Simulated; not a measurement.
Here are 2 structures of Rb3Sb, each relaxed with r2SCAN. Computed values for non-magnetic cells; some structures come from databases, others from prototypes and may be hypothetical.

- BiF3 type: the symmetry is Fm-3m (No. 225, cubic); conventional cell a = 8.836 Å, 43.12 Å³ an atom. Around Rb lie 4 Rb at 3.83 Å and 4 Sb at 3.83 Å; around Rb lie 8 Rb at 3.83 Å and 6 Sb at 4.42 Å; around Sb lie 14 Rb at 3.83–4.42 Å.
- database P6_3/mmc (8 atoms): it is hexagonal, P6_3/mmc (No. 194); a = 6.364 Å, c = 11.246 Å in the conventional setting, 49.31 Å³ an atom. 

Question: Which is lowest in energy with r2SCAN, and by how much?

Answer: Among these cells the lowest with r2SCAN is database P6_3/mmc (8 atoms), 13 meV an atom below the next, BiF3 type. Other structures, not computed here, could lie lower.

Question: Does the order change among the functionals that relaxed these cells?

Answer: Not for the lowest cell. PBEsol, LDA, PBE agree on the lowest cell. PBEsol: BiF3 type 21, database P6_3/mmc (8 atoms) 0 meV an atom. LDA: BiF3 type 6, database P6_3/mmc (8 atoms) 0 meV an atom.

Question: What gaps does HSE06 give on these cells?

Answer: BiF3 type: 1.11 i (X → Γ); database P6_3/mmc (8 atoms): 0.61 i (M → Γ) (eV; d direct, i indirect).

Question: What gaps does PBE give on these cells?

Answer: BiF3 type: 0.53 i (X → Γ); database P6_3/mmc (8 atoms): 0.12 i (M → Γ) (eV; d direct, i indirect).

Spin-orbit coupling is left out, which matters wherever the heavy atoms make up the band edges.

The meshes of the hybrids are coarse, so their gaps aren't converged to the digits shown.

Timing: 21 timed runs behind this (inputs of 4 to 8 atoms) took 4.2 s to 3.4 min of wall time each (median 35 s), on 2 threads of various AMD EPYC and Arm Neoverse processors, plus one NVIDIA H100 GPU for 2 of the runs. For example: PBE band structure (3 runs), 4.9 to 35 s each on 2 threads; HSE06 single point (2 runs), 1.9 to 3.2 min each on 2 threads, plus one NVIDIA H100 GPU for one of the runs. This isn't a like-for-like benchmark. The hosts were shared, so the times are rough. The program was a development build.
